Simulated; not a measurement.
# Could ZnPt exist in this structure?

Plane-wave DFT with scalar-relativistic PAW potentials. The crystal relaxes under PBE to P4/mmm with a = 2.877 Å, c = 3.525 Å, 14.59 Å³/atom. No spin polarisation.

```yaml
crystal:
  lattice:
    - [2.87732, 0.00000, 0.00000]
    - [0.00000, 2.87732, 0.00000]
    - [0.00000, 0.00000, 3.52532]
  atoms:
    - { symbol: Zn, position: [0.50000, 0.50000, 0.50000] }
    - { symbol: Pt, position: [0.00000, 0.00000, 0.00000] }
```

Q: Test it against the elements, against displacements at the zone centre and against strain.

A:
- Energy over the elements: -0.559 eV/atom (PBE, standard states in the same functional, gases uncorrected)
- Optical modes at Γ: all 3 real, 159 to 206 cm⁻¹ (PBEsol, no gap at this level, so no LO-TO term)
- Least eigenvalue of the elastic tensor: 61 GPa (PBEsol, smearing 0.15 eV on a cell relaxed with it; where the run has no gap this value hangs on mesh and smearing)

It passes all three tests. So it is a local minimum against everything tried and bound against the elements. Modes at other wave vectors, other structures and decomposition into other compounds weren't tested here. The modes and the tensor belong to cells relaxed at their own level (13.96 Å³/atom for the tensor), not to the cell shown; modes and shear constants soften as a cell grows, so the larger cell shown may fail a test that the smaller one passes.

Spin-orbit coupling is left out, which matters for the bands of heavy elements.

Time and hardware: 7 timed runs behind this took 0.83 s to 2.6 min of wall time each (median 10 s), on 1 to 4 threads of Arm Neoverse V2 (where recorded). For example: PBE cell relaxation (2 atoms), 31 s on one thread; PBEsol phonon run, 71 s on one thread; PBEsol elastic-constant run (2 atoms), 2.6 min on one thread. The times give a sense of scale, and aren't a controlled comparison. Some hosts were shared, and the program was a development build.
